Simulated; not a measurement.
LaMg$_{3}$: single run

input.yaml:

```yaml
crystal:
  lattice:
    - [0.0, 3.75440411, 3.75440411]
    - [3.75440411, 0.0, 3.75440411]
    - [3.75440411, 3.75440411, 0.0]
  atoms:
    - { symbol: La, position: [0.0, 0.0, 0.0], spin: 0.2 }
    - { symbol: Mg, position: [0.5, 0.5, 0.5], spin: 0.2 }
    - { symbol: Mg, position: [0.25, 0.25, 0.25], spin: 0.2 }
    - { symbol: Mg, position: [0.75, 0.75, 0.75], spin: 0.2 }
  symmetry: { tolerance: 0.0003 }
kpoints:
  mp_grid: { grid: [4, 4, 4], shift: [0.5, 0.5, 0.5] }
magnetization:
  spin_polarized: true
scf:
  occupations: { method: fermi_dirac }
hamiltonian:
  pseudopotentials: { kind: paw }
  xc: r2scan
basis:
  ecutwfc: 500
output:
  forces: true
  stress: true
  eigenvalues: true
```

The command:

```bash
dft run input.yaml --threads 1 --pin off --max-ram 2560MiB --backend cpu --events-out ev --progress --plain --runs-dir out
```

Origin of the cell: a database entry, scaled a little.

The smearing width isn't typed, so it takes its default of 0.1 eV.

Output (shortened):

```
Warning: crystal.symmetry: narrowed to the stabiliser of the k-point mesh — unitary ops 48 → 12; excluded 36 operations that carry a point of the 4×4×4 mesh (shift [0.5, 0.5, 0.5]) off the me […]
Pseudopotentials: kind: paw
Pseudopotential: La, paw, valence charge 11, recommended cutoff 500 eV (meta_gga), La.paw
Pseudopotential: Mg, paw, valence charge 10, recommended cutoff 500 eV (meta_gga), Mg.paw
Functional definition: r2SCAN
  exchange = r2scan_x(k0 = k0, k1 = k1, a1 = a1)
  correlation = r2scan_c
Crystal: 4 atoms, lattice volume = 105.841 Å³
Basis set: ecut = 500 eV, 2733 PW (Γ), exchange–correlation on 160×160×160 points (64 copies of the dense FFT grid, shifted against one another)
Bands: 26, of which v1, the nominal top of the filled ones, is band 21 counted from 1 (20 counted from 0)
Symmetry: 12 space group operations
[… 9 lines left out …]
Starting moments: Σ|m| = 0.8 μB on 4 of 4 sites
Functional: x = r2scan, c = r2scan; τ floored in thin density (d = 2e-4 eV/Å³)
SCF iter   1: F=—  HF=-12044.226291 eV  Δρ=2.04e-2  dr2=4.19e-1  dr2_τ=1.46e-3  dr2_m=2.59e-1  M=0.107 μB ∫|m|=0.113 μB
SCF iter   2: F=—  HF=-12044.413772 eV  Δρ=1.45e-2  dr2=2.95e-1  dr2_τ=1.59e-3  dr2_m=1.12e-1  M=0.100 μB ∫|m|=0.105 μB  κ⁻¹=1.0e0(r=1)
SCF iter   3: F=—  HF=-12044.522962 eV  Δρ=3.63e-3  dr2=9.03e-2  dr2_τ=2.77e-4  dr2_m=9.15e-5  M=0.050 μB ∫|m|=0.053 μB
SCF iter   4: F=—  HF=-12044.528354 eV  Δρ=2.94e-3  dr2=6.28e-2  dr2_τ=7.82e-5  dr2_m=2.93e-5  M=0.038 μB ∫|m|=0.041 μB  κ⁻¹=1.0e0(r=1)
SCF iter   5: F=—  HF=-12044.523565 eV  Δρ=8.39e-4  dr2=1.68e-3  dr2_τ=2.29e-5  dr2_m=1.03e-4  M=-0.011 μB ∫|m|=0.011 μB  κ⁻¹=3.7e-3(r=2)
SCF iter   6: F=—  HF=-12044.524224 eV  Δρ=6.03e-4  dr2=5.60e-4  dr2_τ=8.45e-6  dr2_m=4.47e-5  M=-0.011 μB ∫|m|=0.011 μB  κ⁻¹=2.2e-3(r=3)
SCF iter   7: F=—  HF=-12044.525765 eV  Δρ=1.15e-4  dr2=3.04e-5  dr2_τ=2.54e-7  dr2_m=3.75e-6  M=-0.003 μB ∫|m|=0.003 μB  κ⁻¹=7.4e-5(r=4)
SCF iter   8: F=—  HF=-12044.525807 eV  Δρ=7.46e-5  dr2=9.32e-6  dr2_τ=7.34e-8  dr2_m=2.65e-6  M=-0.002 μB ∫|m|=0.002 μB  κ⁻¹=3.3e-5(r=5)
SCF iter   9: F=—  HF=-12044.525819 eV  Δρ=1.91e-5  dr2=1.28e-6  dr2_τ=7.77e-9  dr2_m=1.46e-8  M=-0.001 μB ∫|m|=0.001 μB  κ⁻¹=2.5e-6(r=6)
SCF iter  10: F=—  HF=-12044.525820 eV  Δρ=1.12e-5  dr2=3.72e-7  dr2_τ=1.82e-9  dr2_m=2.25e-8  M=-0.001 μB ∫|m|=0.001 μB  κ⁻¹=1.2e-6(r=7)
SCF iter  11: F=—  HF=-12044.525820 eV  Δρ=3.97e-6  dr2=9.48e-8  dr2_τ=1.58e-10  dr2_m=4.45e-9  M=-0.000 μB ∫|m|=0.000 μB  κ⁻¹=2.7e-7(r=8)
SCF iter  12: F=—  HF=-12044.525820 eV  Δρ=3.49e-6  dr2=2.70e-8  dr2_τ=9.57e-11  dr2_m=4.22e-9  M=-0.000 μB ∫|m|=0.000 μB  κ⁻¹=3.4e-8(r=8)
SCF iter  13: F=—  HF=-12044.525820 eV  Δρ=1.79e-6  dr2=4.54e-9  dr2_τ=6.82e-11  dr2_m=1.58e-9  M=0.000 μB ∫|m|=0.000 μB  κ⁻¹=7.6e-7(r=8)
SCF iter  14: F=—  HF=-12044.525820 eV  Δρ=5.57e-7  dr2=6.66e-10  dr2_τ=5.72e-12  dr2_m=4.98e-11  M=0.000 μB ∫|m|=0.000 μB  κ⁻¹=2.4e-7(r=8)
SCF iter  15: F=-12044.525820 eV  HF=-12044.525820 eV  Δρ=2.29e-7  dr2=2.37e-10  dr2_τ=1.20e-12  dr2_m=4.20e-12  M=-0.000 μB ∫|m|=0.000 μB
WARN: the starting moments were not kept: the SCF closed with an absolute magnetisation of 3.8e-6 μB, where they sum to 0.8 μB in size (4 sites). That is at most 0.1 of that sum. Measured as […]
SCF 1 converged in 15 iterations: F = -12044.525820 eV  dr2 = 2.37e-10
this state was not tested for a lower state beside it, because the mixer in use, unlike msr1, does not test its closes by its own steps (another_mixer; see scf.mixing.algorithm and scf.lower_state_search)
SCF converged after 15 iterations
Magnetization: -0.0000 μB (20.5000 up, 20.5000 down)
Absolute magnetization: 0.0000 μB (∫|ρ↑−ρ↓|, with the PAW one-centre terms)
Spin contamination: 0.0000 ħ² per cell (⟨S²⟩ above its minimum at these occupations)
Per-site moments (μB) at R_I (Å): [(-8.153e-7, 1.341206), (3.645e-7, 1.341206), (1.825e-7, 1.341206), (1.825e-7, 1.341206)]
Free energy (F): -12044.525820 eV
Harris-Foulkes:  -12044.525820 eV  (|F-HF|=1.89e-10)
Internal energy: -12044.447882 eV  (E = F + TS)
E sigma→0 (E₀):  -12044.486851 eV
Entropy (-TS):   -0.077938 eV (-19.484 meV/atom)
Fermi energy:    7.440349 eV
--- Per-component energies (eV) ---
  E_band       = -1147.260763
  E_kinetic    = 415.056446
  E_local      = -5243.800737  (includes V_loc(G=0)·N_el)
  E_nonlocal   = 380.545612
  E_hartree    = 1875.899998
  E_xc         = -211.167102
  E_vxc        = -275.101386  (∫ρ·V_xc dr)
  E_paw        = -6325.412627  (= ΣΔE_a)
  E_vpaw       = -191.439728  (= ΣTr[D̂ρ^β])
  E_aug_tail   = -0.000005  (compensation charges beyond the density's cutoff)
  E_vtau       = 15.679362  (kinetic-family band-sum trace: ∫τ·v_τ [+ j·A + Jᵃ·Aᵃ] dr)
  E_ewald      = -2935.559355
  E_core_change = -0.010112  (= ΣΔE_core)
  E_smearing   = -0.077938  (= −TS)
  Σ components = -12044.525820   (vs F -12044.525820, Δ=0.00e0)
--- Forces (eV/Å), atoms counted from 1 ---
  atom   1  La     0.000000    -0.000000     0.000000
  atom   2  Mg     0.000000    -0.000000     0.000000
  atom   3  Mg    -0.003128    -0.003128    -0.003128
  atom   4  Mg     0.003128     0.003128     0.003128
  max |Σ_I F_I| component: 6.94e-18 eV/Å
--- Stress (GPa, compression-positive) ---
       -0.090421      -0.138744      -0.138744
       -0.138744      -0.090421      -0.138744
       -0.138744      -0.138744      -0.090421
  P = ⅓ Tr σ = -0.0904 GPa (-0.904 kbar)
```

Caveats: a starting moment was lost; no moments, though an odd count or open d shells may carry them; no spin-orbit coupling, though heavy elements are present; the k mesh is coarse if the cell is a metal; the k mesh keeps only part of the crystal's symmetry.

It ran for 17 s on 1 thread of Arm Neoverse V1, on a shared host, peak memory 0.66 GiB, from the program's own first density.
